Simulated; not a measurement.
# Te2Pt: energy over volume and cell shape, part 2 of 4

How does the energy of Te2Pt (P-3m1, No. 164; 3 atoms in the cell) change over two coordinates at once? A grid of runs gives the map.

DFT PBEsol, scalar-relativistic, plane waves, PAW. Earlier steps stand in the parts before.

### 4 The relaxation

The COD entry's cell or inner coordinates are ideal or old and differ from later refinements, so a difference from it is no clean test against experiment.

The input, input.yaml:

```yaml
crystal:
  lattice:
    - [4.037368692, 0.0, 0.0]
    - [-2.018684346, 3.4964638517, 0.0]
    - [0.0, 0.0, 5.1783420051]
  atoms:
    - { symbol: Te, position: [0.3333333333, 0.6666666667, 0.2609210781] }
    - { symbol: Te, position: [0.6666666667, 0.3333333333, 0.7390789219] }
    - { symbol: Pt, position: [0.0, 0.0, 0.0] }
basis:
  ecutwfc: 420
kpoints:
  mp_grid: { grid: [12, 12, 8] }
hamiltonian:
  xc: pbesol
  pseudopotentials: { kind: paw, paw: { folder: soft_1 } }
scf:
  occupations: { method: gaussian, width: 0.1 }
output:
  forces: true
  stress: true
  eigenvalues: true
relax:
  adjacent_minimum: "off"
  f_tol: 0.005
  max_steps: 80
  cell: { stress_tol: 0.05 }
```

Run with:

```bash
> dft run input.yaml --threads 1 --pin off --max-ram 2048MiB --backend cpu --events-out ev --progress --plain --runs-dir out
```

Standard output:

```text
Warning: <dir> the record states the generating functional pbe (its physics header spells it `PBE`), which answers neither for hamiltonian.xc's functional nor for the pbesol family's — results may be inconsistent (PPs are generated against a specific XC)
Warning: <dir> the record states the generating functional pbe (its physics header spells it `PBE`), which answers neither for hamiltonian.xc's functional nor for the pbesol family's — results may be inconsistent (PPs are generated against a specific XC)
Warning: RAYON_NUM_THREADS=1 ignored (pool sized by the plan → 1); use --threads N
Engine: dft, x86_64-unknown-linux-gnu
Pseudopotentials: kind: paw
Pseudopotential: Te, paw, valence charge 16, recommended cutoff 420 eV (normal), <dir>
Pseudopotential: Pt, paw, valence charge 18, recommended cutoff 420 eV (normal), <dir>
Functional definition: PBEsol
  exchange = pbesol_x
  correlation = pbesol_c
Crystal: 3 atoms, lattice volume = 73.100 Å³
Basis set: ecut = 420 eV, 1409 PW (Γ), exchange–correlation on 54×54×72 points (8 copies of the dense FFT grid, shifted against one another)
Bands: 30, of which v1, the nominal top of the filled ones, is band 25 counted from 1 (24 counted from 0)
Symmetry: 12 space group operations
Space group: P-3m1 (ITA 164), of the structure as read, at distance tolerance 4.2e-5 Å
k-points: 131 of 1152
Non-local potential: Te, projectors of the file, l = 0: 2, l = 1: 2, l = 2: 2, l = 3: 1
Non-local potential: Pt, projectors of the file, l = 0: 3, l = 1: 2, l = 2: 2, l = 3: 1
PAW form: soft (Blöchl's): semilocal exchange-correlation on the pseudo side does not see the compensation charge
PAW frozen core: Te, regenerated for the run's functional, and the local potential with it (the file was generated under x = pbe(κ = 0.804, μ = 0.2195149727645171), c = pbe(β = 0.06672455060314922))
PAW frozen core: Pt, regenerated for the run's functional, and the local potential with it (the file was generated under x = pbe(κ = 0.804, μ = 0.2195149727645171), c = pbe(β = 0.06672455060314922))
PAW one-centre angular grid: Te, 590 points (default); XC on 64 Gauss nodes
PAW one-centre angular grid: Pt, 590 points (default); XC on 64 Gauss nodes
Initial density: superposition of atomic densities (chi_scale 0.1, normalization cell, long waves kept (reshape's long-wave potential 0.01 eV rms))
Initial wavefunctions: pseudopotential atomic-orbital guess
Functional: x = pbesol(κ = 0.804, μ = 0.12345679012345678), c = pbesol(β = 0.046)
SCF iter   1: F=—  HF=-26190.867241 eV  |F-HF|=—  |Δ(HF+E_count)|=         —  Δρ=7.90e-2  dr2=6.09e0  ethr=3.10e-3  ⟨swp⟩=7.5  Hψ=18251  notcnv=0
preconditioner: auto → Kerker (q_TF=auto, 2.561 Å⁻¹)  [metal: Δε(μ)=0.054 eV  Ē_g=8.763 eV  σ=0.100 eV  W_gap=0.30  n_scr=22 (ndim 8)  ℏωp=20.4 eV  f_vac=0.004  D(μ)=0.81/eV (n_scr^D=2)]
SCF iter   2: F=—  HF=-26190.029231 eV  |F-HF|=—  |Δ(HF+E_count)|=   8.38e-1  Δρ=3.65e-2  dr2=1.34e0  ethr=3.10e-3  ⟨swp⟩=2.0  Hψ=6272  notcnv=0  defer=84
SCF iter   3: F=—  HF=-26189.818229 eV  |F-HF|=—  |Δ(HF+E_count)|=   2.11e-1  Δρ=5.40e-3  dr2=1.76e-2  ethr=2.68e-3  ⟨swp⟩=2.0  Hψ=5332  notcnv=0  defer=84
SCF iter   4: F=—  HF=-26189.817812 eV  |F-HF|=—  |Δ(HF+E_count)|=   4.18e-4  Δρ=6.24e-4  dr2=3.47e-4  ethr=3.51e-5  ⟨swp⟩=2.1  Hψ=7198  notcnv=0  defer=82
SCF iter   5: F=—  HF=-26189.817818 eV  |F-HF|=—  |Δ(HF+E_count)|=   6.22e-6  Δρ=2.12e-4  dr2=6.55e-5  ethr=6.94e-7  ⟨swp⟩=3.0  Hψ=7121  notcnv=0  defer=82
SCF iter   6: F=—  HF=-26189.817809 eV  |F-HF|=—  |Δ(HF+E_count)|=   8.41e-6  Δρ=7.46e-5  dr2=9.83e-6  ethr=1.31e-7  ⟨swp⟩=3.0  Hψ=7083  notcnv=0  defer=82
SCF iter   7: F=—  HF=-26189.817808 eV  |F-HF|=—  |Δ(HF+E_count)|=   1.02e-6  Δρ=2.92e-5  dr2=1.13e-6  ethr=1.97e-8  ⟨swp⟩=3.0  Hψ=6726  notcnv=0  defer=82
SCF iter   8: F=—  HF=-26189.817808 eV  |F-HF|=—  |Δ(HF+E_count)|=   3.66e-8  Δρ=1.01e-5  dr2=1.41e-7  ethr=2.27e-9  ⟨swp⟩=2.9  Hψ=6604  notcnv=0  defer=82
SCF iter   9: F=-26189.817808 eV  HF=-26189.817808 eV  |F-HF|=1.50e-9  |Δ(HF+E_count)|=   1.41e-8  Δρ=3.65e-6  dr2=1.51e-8  ethr=2.00e-10  ⟨swp⟩=9.5  Hψ=17609  notcnv=0
SCF 1 converged in 9 iterations: F = -26189.817808 eV  dr2 = 1.51e-8
relax step   1: F+E_penalty+E_count = -26189.81780841 eV  Δ(F+E_penalty+E_count) = +0.000e0 eV  max|allowed force component| = 8.305e-3 eV/Å  Δτ_max = 0.0000 Å  P = -0.039 GPa  Ω = 73.100 Å³  (9 SCF iters, dr2 threshold 1.00e-7 eV, accepted)
Crystal: 3 atoms, lattice volume = 72.606 Å³
Initial density: handed on by an earlier stage of this run
Initial wavefunctions: those handed on with the density
iter 1 solved again at ethr=4.77e-7 eV; its pass at ethr=3.10e-3 eV (dr2=2.39e-4 eV) is discarded
SCF iter   1: F=—  HF=-26189.818507 eV  |F-HF|=—  |Δ(HF+E_count)|=         —  Δρ=5.92e-4  dr2=1.69e-4  ethr=4.77e-7  ⟨swp⟩=2.0  Hψ=23940  notcnv=0
preconditioner: auto → Kerker (q_TF=auto, 2.564 Å⁻¹)  [metal: Δε(μ)=0.013 eV  Ē_g=8.978 eV  σ=0.100 eV  W_gap=0.08  n_scr=22 (ndim 8)  ℏωp=20.4 eV  f_vac=0.008  D(μ)=1.40/eV (n_scr^D=8)]
SCF iter   2: F=—  HF=-26189.818493 eV  |F-HF|=—  |Δ(HF+E_count)|=   1.39e-5  Δρ=3.53e-4  dr2=6.71e-5  ethr=3.38e-7  ⟨swp⟩=1.0  Hψ=3930  notcnv=0
SCF iter   3: F=—  HF=-26189.818482 eV  |F-HF|=—  |Δ(HF+E_count)|=   1.12e-5  Δρ=5.78e-5  dr2=7.00e-6  ethr=1.34e-7  ⟨swp⟩=2.3  Hψ=5137  notcnv=0
SCF iter   4: F=—  HF=-26189.818481 eV  |F-HF|=—  |Δ(HF+E_count)|=   1.12e-6  Δρ=3.11e-5  dr2=1.32e-6  ethr=1.40e-8  ⟨swp⟩=1.9  Hψ=4354  notcnv=0
SCF iter   5: F=-26189.818481 eV  HF=-26189.818481 eV  |F-HF|=1.53e-8  |Δ(HF+E_count)|=   1.56e-7  Δρ=8.38e-6  dr2=8.25e-8  ethr=5.27e-10  ⟨swp⟩=7.3  Hψ=17850  notcnv=0
SCF 2 converged in 5 iterations: F = -26189.818481 eV  dr2 = 8.25e-8
relax step   2: F+E_penalty+E_count = -26189.81848060 eV  Δ(F+E_penalty+E_count) = -6.722e-4 eV  max|allowed force component| = 3.612e-2 eV/Å  Δτ_max = 0.0113 Å  P = +0.016 GPa  Ω = 72.606 Å³  energy of the carried Pulay correction = +1.479e-4 eV  (5 SCF iters, dr2 threshold 2.63e-7 eV, accepted)
Crystal: 3 atoms, lattice volume = 72.936 Å³
iter 1 solved again at ethr=3.60e-7 eV; its pass at ethr=3.10e-3 eV (dr2=1.80e-4 eV) is discarded
SCF iter   1: F=—  HF=-26189.817184 eV  |F-HF|=—  |Δ(HF+E_count)|=         —  Δρ=8.13e-4  dr2=2.25e-4  ethr=3.60e-7  ⟨swp⟩=3.0  Hψ=23101  notcnv=0
preconditioner: auto → Kerker (q_TF=auto, 2.562 Å⁻¹)  [metal: Δε(μ)=0.024 eV  Ē_g=8.977 eV  σ=0.100 eV  W_gap=0.13  n_scr=22 (ndim 8)  ℏωp=20.4 eV  f_vac=0.009  D(μ)=1.34/eV (n_scr^D=8)]
SCF iter   2: F=—  HF=-26189.817157 eV  |F-HF|=—  |Δ(HF+E_count)|=   2.67e-5  Δρ=4.53e-4  dr2=8.55e-5  ethr=3.60e-7  ⟨swp⟩=1.0  Hψ=3930  notcnv=0
SCF iter   3: F=—  HF=-26189.817148 eV  |F-HF|=—  |Δ(HF+E_count)|=   9.62e-6  Δρ=8.12e-5  dr2=1.04e-5  ethr=1.71e-7  ⟨swp⟩=2.2  Hψ=6910  notcnv=0
SCF iter   4: F=—  HF=-26189.817147 eV  |F-HF|=—  |Δ(HF+E_count)|=   1.20e-7  Δρ=4.11e-5  dr2=3.26e-6  ethr=2.07e-8  ⟨swp⟩=2.0  Hψ=4735  notcnv=0
SCF iter   5: F=—  HF=-26189.817147 eV  |F-HF|=—  |Δ(HF+E_count)|=   2.60e-7  Δρ=1.48e-5  dr2=2.78e-7  ethr=6.52e-9  ⟨swp⟩=2.1  Hψ=4726  notcnv=0
SCF iter   6: F=-26189.817147 eV  HF=-26189.817147 eV  |F-HF|=1.86e-8  |Δ(HF+E_count)|=   7.91e-9  Δρ=5.16e-6  dr2=3.21e-8  ethr=1.63e-10  ⟨swp⟩=6.7  Hψ=16864  notcnv=0
SCF 3 converged in 6 iterations: F = -26189.817147 eV  dr2 = 3.21e-8
relax step   3: F+E_penalty+E_count = -26189.81714717 eV  Δ(F+E_penalty+E_count) = +1.333e-3 eV  max|allowed force component| = 8.216e-2 eV/Å  Δτ_max = 0.0146 Å  P = -0.033 GPa  Ω = 72.936 Å³  energy of the carried Pulay correction = +4.912e-5 eV  (6 SCF iters, dr2 threshold 8.16e-8 eV, rejected (line search))
Crystal: 3 atoms, lattice volume = 72.777 Å³
iter 1 solved again at ethr=3.11e-7 eV; its pass at ethr=3.10e-3 eV (dr2=1.55e-4 eV) is discarded
SCF iter   1: F=—  HF=-26189.818647 eV  |F-HF|=—  |Δ(HF+E_count)|=         —  Δρ=5.95e-4  dr2=1.21e-4  ethr=3.11e-7  ⟨swp⟩=3.0  Hψ=22472  notcnv=0
preconditioner: auto → Kerker (q_TF=auto, 2.563 Å⁻¹)  [metal: Δε(μ)=0.035 eV  Ē_g=8.978 eV  σ=0.100 eV  W_gap=0.19  n_scr=22 (ndim 8)  ℏωp=20.4 eV  f_vac=0.008  D(μ)=1.39/eV (n_scr^D=8)]
SCF iter   2: F=—  HF=-26189.818635 eV  |F-HF|=—  |Δ(HF+E_count)|=   1.23e-5  Δρ=3.29e-4  dr2=5.01e-5  ethr=2.42e-7  ⟨swp⟩=1.0  Hψ=3930  notcnv=0
SCF iter   3: F=—  HF=-26189.818630 eV  |F-HF|=—  |Δ(HF+E_count)|=   4.38e-6  Δρ=6.77e-5  dr2=7.85e-6  ethr=1.00e-7  ⟨swp⟩=2.1  Hψ=5957  notcnv=0
SCF iter   4: F=—  HF=-26189.818628 eV  |F-HF|=—  |Δ(HF+E_count)|=   2.67e-6  Δρ=3.55e-5  dr2=2.46e-6  ethr=1.57e-8  ⟨swp⟩=2.0  Hψ=4899  notcnv=0
SCF iter   5: F=—  HF=-26189.818631 eV  |F-HF|=—  |Δ(HF+E_count)|=   3.42e-6  Δρ=1.12e-5  dr2=1.44e-7  ethr=4.92e-9  ⟨swp⟩=2.0  Hψ=4842  notcnv=0
SCF iter   6: F=—  HF=-26189.818631 eV  |F-HF|=—  |Δ(HF+E_count)|=   1.84e-8  Δρ=2.91e-6  dr2=8.68e-9  ethr=2.87e-10  ⟨swp⟩=2.1  Hψ=5532  notcnv=0
SCF iter   7: F=—  HF=-26189.818631 eV  |F-HF|=—  |Δ(HF+E_count)|=   3.16e-9  Δρ=1.13e-6  dr2=1.08e-9  ethr=1.74e-11  ⟨swp⟩=2.0  Hψ=6647  notcnv=0
SCF iter   8: F=—  HF=-26189.818631 eV  |F-HF|=—  |Δ(HF+E_count)|=  6.55e-11  Δρ=3.52e-7  dr2=1.33e-10  ethr=2.17e-12  ⟨swp⟩=2.0  Hψ=6657  notcnv=0
SCF iter   9: F=-26189.818631 eV  HF=-26189.818631 eV  |F-HF|=7.28e-12  |Δ(HF+E_count)|=  2.91e-11  Δρ=1.54e-7  dr2=2.06e-11  ethr=1.00e-12  ⟨swp⟩=6.9  Hψ=20375  notcnv=0
SCF 4 converged in 9 iterations: F = -26189.818631 eV  dr2 = 2.06e-11
relax step   4: F+E_penalty+E_count = -26189.81863097 eV  Δ(F+E_penalty+E_count) = -1.504e-4 eV  max|allowed force component| = 3.153e-4 eV/Å  Δτ_max = 0.0056 Å  P = -0.001 GPa  Ω = 72.777 Å³  energy of the carried Pulay correction = +9.671e-5 eV  (9 SCF iters, accepted)
Basis set: ecut = 420 eV, 1409 PW (Γ), exchange–correlation on 60×60×72 points (8 copies of the dense FFT grid, shifted against one another)
Initial wavefunctions: pseudopotential atomic-orbital guess (no wavefunctions were taken with the density)
iter 1 solved again at ethr=1.39e-7 eV; its pass at ethr=3.10e-3 eV (dr2=6.96e-5 eV) is discarded
SCF iter   1: F=—  HF=-26189.818538 eV  |F-HF|=—  |Δ(HF+E_count)|=         —  Δρ=1.21e-5  dr2=2.16e-8  ethr=1.39e-7  ⟨swp⟩=3.4  Hψ=28248  notcnv=0
eigensolver tolerance schedule: the retry pair's looser diagonalisation over-reported the residual by 3223.42 of it (diagonalisation noise at 0.17 of the residual, at the tolerance the schedule requests for it); recorded, not acted on — ethr = c·dr2/N_el stays at c = 1.0e-1
SCF iter   2: F=—  HF=-26189.818541 eV  |F-HF|=—  |Δ(HF+E_count)|=   2.34e-6  Δρ=6.42e-6  dr2=5.70e-9  ethr=4.32e-11  ⟨swp⟩=3.0  Hψ=8357  notcnv=0
SCF iter   3: F=—  HF=-26189.818541 eV  |F-HF|=—  |Δ(HF+E_count)|=   7.75e-9  Δρ=5.69e-7  dr2=1.52e-10  ethr=1.14e-11  ⟨swp⟩=2.1  Hψ=6770  notcnv=0
SCF iter   4: F=—  HF=-26189.818541 eV  |F-HF|=—  |Δ(HF+E_count)|=  1.82e-11  Δρ=2.33e-7  dr2=3.50e-11  ethr=1.00e-12  ⟨swp⟩=8.8  Hψ=22658  notcnv=0
SCF iter   5: F=-26189.818541 eV  HF=-26189.818541 eV  |F-HF|=7.28e-12  |Δ(HF+E_count)|=    0.00e0  Δρ=7.45e-8  dr2=4.40e-12  ethr=1.00e-12  ⟨swp⟩=6.0  Hψ=16621  notcnv=0
SCF 5 converged in 5 iterations: F = -26189.818541 eV  dr2 = 4.40e-12
relax step   5: F+E_penalty+E_count = -26189.81854062 eV  Δ(F+E_penalty+E_count) = +9.034e-5 eV  max|allowed force component| = 3.017e-4 eV/Å  Δτ_max = 0.0000 Å  P = -0.001 GPa  Ω = 72.777 Å³  stress off target by 3.45e-3 GPa  SCF on the basis re-selected at this cell (its energy is not comparable with the rows above)  (5 SCF iters)
basis re-selected at this cell: Δ(F+E_penalty+E_count) = +9.034e-5 eV, ΔP = +0.000 GPa vs the last step (what re-selecting the basis moved, of the pressure what is left beyond the Pulay correction that the steps carried, after the strain that the cell walked since its last selection, with what the two solves' SCF thresholds leave and, on support functions, any second-order correction that the steps lacked; it is no measure of the basis error at this ecutwfc). The dense FFT grid was sized anew with the basis: this SCF ran on 30×30×36 points, the steps before it on 27×27×36, so part of this shift can come from that change (see relax.cell in the input reference). This SCF's stress stands 3.45e-3 GPa from its target on what of the cell is left free (relax.cell.stress_tol is 5.00e-2 GPa) and its largest allowed force component is 3.02e-4 eV/Å (relax.f_tol is 5.00e-3 eV/Å): within both
SCF converged after 5 iterations
Free energy (F): -26189.818541 eV
Harris-Foulkes:  -26189.818541 eV  (|F-HF|=7.28e-12)
Internal energy: -26189.811597 eV  (E = F + TS)
E sigma→0 (E₀):  -26189.815069 eV
Entropy (-TS):   -0.006944 eV (-2.315 meV/atom)
Fermi energy:    13.761677 eV
--- Per-component energies (eV) ---
  E_band       = -697.802756
  E_kinetic    = 944.099143
  E_local      = -5113.702687  (includes V_loc(G=0)·N_el)
  E_nonlocal   = 342.076392
  E_hartree    = 2358.598477
  E_xc         = -475.940000
  E_vxc        = -477.185969  (∫ρ·V_xc dr)
  E_paw        = -18531.784761  (= ΣΔE_a)
  E_vpaw       = -1110.287898  (= ΣTr[D̂ρ^β])
  E_aug_tail   = 0.001255  (compensation charges beyond the density's cutoff)
  E_ewald      = -5714.196071
  E_core_change = 1.036654  (= ΣΔE_core)
  E_smearing   = -0.006944  (= −TS)
  E_closure    = 0.000000  (closes the sum)
  Σ components = -26189.818541   (vs F -26189.818541, Δ=0.00e0)
--- Forces (eV/Å), atoms counted from 1 ---
  atom   1  Te     0.00000000    -0.00000000    -0.00030170
  atom   2  Te     0.00000000     0.00000000     0.00030170
  atom   3  Pt    -0.00000000     0.00000000     0.00000000
  max |Σ_I F_I| component: 1.05e-30 eV/Å
--- Stress (GPa, compression-positive) ---
        0.000794       0.000000      -0.000000
        0.000000       0.000794       0.000000
        0.000000       0.000000      -0.003453
  P = ⅓ Tr σ = -0.0006 GPa (-0.006 kbar)
--- Band table (eV; the first three rows and the last of 131) ---
  k-point 0: bands = ["-85.4579", "-39.6068", "-39.6068", "-39.5149", "-23.7301", "-23.7301", "-23.7165", "-23.7107", "-23.7087", "-23.7087", "-23.7087", "-23.7087", "-23.7017", "-23.7017", "-0.3499", "3.1954", "6.9908", "8.0306", "8.0306", "10.0193", "10.0193", "11.1102", "13.2701", "13.2701", "14.6690", "14.6690", "15.3580", "16.3010", "17.9245", "19.7022"]
  k-point 1: bands = ["-85.4579", "-39.6068", "-39.6068", "-39.5149", "-23.7295", "-23.7295", "-23.7164", "-23.7108", "-23.7106", "-23.7106", "-23.7074", "-23.7074", "-23.7018", "-23.7018", "-0.2725", "2.9158", "7.3326", "8.0457", "8.0457", "10.0125", "10.0125", "11.1295", "13.1146", "13.1146", "14.8823", "14.8823", "14.8846", "16.4458", "18.2676", "19.5995"]
  k-point 2: bands = ["-85.4579", "-39.6068", "-39.6068", "-39.5149", "-23.7277", "-23.7277", "-23.7161", "-23.7128", "-23.7128", "-23.7110", "-23.7071", "-23.7071", "-23.7017", "-23.7017", "-0.0446", "2.2985", "8.0827", "8.0827", "8.1095", "9.9972", "9.9972", "11.1913", "12.8251", "12.8251", "13.9219", "15.3397", "15.3397", "16.8739", "18.8632", "19.3155"]
  k-point 130: bands = ["-85.4579", "-39.6090", "-39.6090", "-39.5146", "-23.7221", "-23.7221", "-23.7219", "-23.7123", "-23.7077", "-23.7077", "-23.7071", "-23.7056", "-23.7051", "-23.7051", "2.0192", "2.0192", "7.6332", "7.6332", "7.8517", "9.5202", "9.7527", "9.7527", "10.2980", "11.0761", "11.0761", "16.3671", "16.3671", "19.6072", "20.5843", "20.5843"]
--- Relaxed structure (4 steps of the walk, 3 accepted, 1 SCFs on fresh bases) ---
  F+E_penalty+E_count = -26189.81854062 eV   max|allowed force component| = 3.017e-4 eV/Å   (the final SCF, on the basis selected at the relaxed cell)
  cell:  # Å, volume = 72.7765 Å³
    - [4.044379385869272, 0.0, 0.0]
    - [-2.022189692934636, 3.5025352907048966, -5.153632489330886e-33]
    - [0.0, -7.632646219211971e-33, 5.137561630043024]
  atoms:
    - { symbol: Te, position: [0.3333333333333333, 0.6666666666666666, 0.262027519447749] }
    - { symbol: Te, position: [0.6666666666666666, 0.3333333333333333, 0.7379724805522511] }
    - { symbol: Pt, position: [4.386844713494858e-34, 1.9893192732693504e-34, -3.2944368572595385e-83] }
```

Run time: 25 s. Hardware: 1 thread of AMD EPYC 9R45 (Zen 5), shared host; peak memory 0.56 GiB.

Relaxation path:

```
step  energy from step 1 (eV/cell)  largest force component (eV/Å)  pressure (GPa)  volume (Å³)
   1                        0.0000                          0.0083           -0.04        73.10
   2                       -0.0007                          0.0361            0.02        72.61
   3                        0.0007                          0.0822           -0.03        72.94
   4                       -0.0008                          0.0003            0.00        72.78
   5                       -0.0007                          0.0003            0.00        72.78
```

Step 1 is the start. Step 5 repeats the geometry before it on a plane-wave basis chosen anew for that cell, so its energy need not be comparable with the rows above. Step 3 was tried and not accepted.

|  | before | after | change |
| --- | --- | --- | --- |
| a (Å) | 4.037 | 4.044 | +0.2 % |
| b (Å) | 4.037 | 4.044 | +0.2 % |
| c (Å) | 5.178 | 5.138 | -0.8 % |
| volume (Å³/atom) | 24.37 | 24.26 | -0.4 % |
| shortest distance (Å) | 2.694 | 2.695 | 0.0 % |
| space group (0.01 Å) | P-3m1 | P-3m1 | same |

The run keeps the 12 symmetry operations of the start, so it could not have lowered the symmetry.

### 5 Reference run

The input, input.yaml:

```yaml
crystal:
  lattice:
    - [4.0443793859, 0.0, 0.0]
    - [-2.0221896929, 3.5025352907, 0.0]
    - [0.0, 0.0, 5.13756163]
  atoms:
    - { symbol: Te, position: [0.3333333333, 0.6666666667, 0.2620275194] }
    - { symbol: Te, position: [0.6666666667, 0.3333333333, 0.7379724806] }
    - { symbol: Pt, position: [0.0, 0.0, 0.0] }
basis:
  ecutwfc: 420
kpoints:
  mp_grid: { grid: [12, 12, 8] }
hamiltonian:
  xc: pbesol
  pseudopotentials: { kind: paw, paw: { folder: soft_1 } }
scf:
  occupations: { method: gaussian, width: 0.15 }
output:
  forces: true
  stress: true
  eigenvalues: true
  write_density: true
  write_potential: true
  elf: true
  volumetric_format: npy
```

Run with:

```bash
> dft run input.yaml --threads 1 --pin off --max-ram 2048MiB --backend cpu --events-out ev --progress --plain --runs-dir out
```

Standard output, cut to the lines that bear on the results:

```text
[...]
SCF converged after 9 iterations
Free energy (F): -26189.822815 eV
[...]
E sigma→0 (E₀):  -26189.815239 eV
Entropy (-TS):   -0.015152 eV (-5.051 meV/atom)
Fermi energy:    13.758539 eV
[...]
--- Forces (eV/Å), atoms counted from 1 ---
  atom   1  Te    -0.00000000     0.00000000     0.00385516
  atom   2  Te     0.00000000    -0.00000000    -0.00385516
  atom   3  Pt     0.00000000     0.00000000     0.00000000
[...]
--- Stress (GPa, compression-positive) ---
        0.002301      -0.000000      -0.000000
       -0.000000       0.002301      -0.000000
       -0.000000      -0.000000       0.013922
  P = ⅓ Tr σ = 0.0062 GPa (0.062 kbar)
--- Band table (eV; the first three rows and the last of 131) ---
[...]
```

Wall time 6.4 s (1 thread of AMD EPYC 9R45 (Zen 5), shared host); peak memory 0.53 GiB.

Density in a lattice plane of the grid's cell (edges 4.04 and 5.14 Å, at 0.000 of the third edge), which holds Pt.

Ten even steps from '0' (0.02 e/Å³) to '9' (11.79 e/Å³):
```
875210000000001257
553100000000000135
211000000000000011
000000000000000000
000000000000000000
000000000000000000
000000000000000000
000000000000000000
000000000000000000
000000000000000000
000000000000000000
000000000000000000
000000000000000000
000000000000000000
000000000000000000
000000000000000000
211000000000000011
553100000000000135
875210000000001257
996310000000001369
```
Columns run along the first of these edges and rows up along the second, over one cell in 18 and 20 even steps from the bottom left corner. Atoms in the plane (fractional): Pt at (0.00, 0.00).

ELF in the same plane.

Ten even steps from ' ' (0.02) to '@' (0.62):
```
@@@@%%##**======------======**##%%@@
@@@@%%**++==++++++++++++++==++**%%@@
%%%%**++==++**####**####**++==++**%%
**++====++**##%%######%%##**++====++
========++**%%%%%%##%%%%%%**++======
--------==**##%%%%%%%%%%##**==------
::::::::--++##%%%%%%%%%%##++--::::::
      ..::--++**######**++--::..    
        ..::--==++++++==--::..      
          ..::--======--::..        
        ..::--==++++++==--::..      
      ..::--++**######**++--::..    
::::::::--++##%%%%%%%%%%##++--::::::
--------==**##%%%%%%%%%%##**==------
========++**%%%%%%##%%%%%%**++======
**++====++**##%%######%%##**++====++
%%%%**++==++**####**####**++==++**%%
@@@@%%**++==++++++++++++++==++**%%@@
@@@@%%##**======------======**##%%@@
@@@@@@%%**====--::::::--====**%%@@@@
```
Columns run along the first of these edges and rows up along the second, over one cell in 18 and 20 even steps from the bottom left corner. Atoms in the plane (fractional): Pt at (0.00, 0.00).

Both are smooth fields of the valence electrons: close to the nuclei they are not physical.

The highest ELF values outside the cores: 0.69 beside Te, off the lines to its neighbours, 1.2 Å from Te; 0.60 on the Te–Pt line, 1.2 Å from Te.

### 6 Plan of the scan

The energy is mapped over volume and the cell's shape.

First coordinate, volume per atom: 7 values from 21.35 to 27.17 Å³. Second coordinate, c/a of the conventional cell: 7 values from 1.126 to 1.433.

Nothing else is relaxed (fractional coordinates fixed). Energies count from the relaxed crystal. Points are written as (first, second).

Below, 8 of the grid's runs; all are launched alike.

(Part 2 of 4 ends here.)
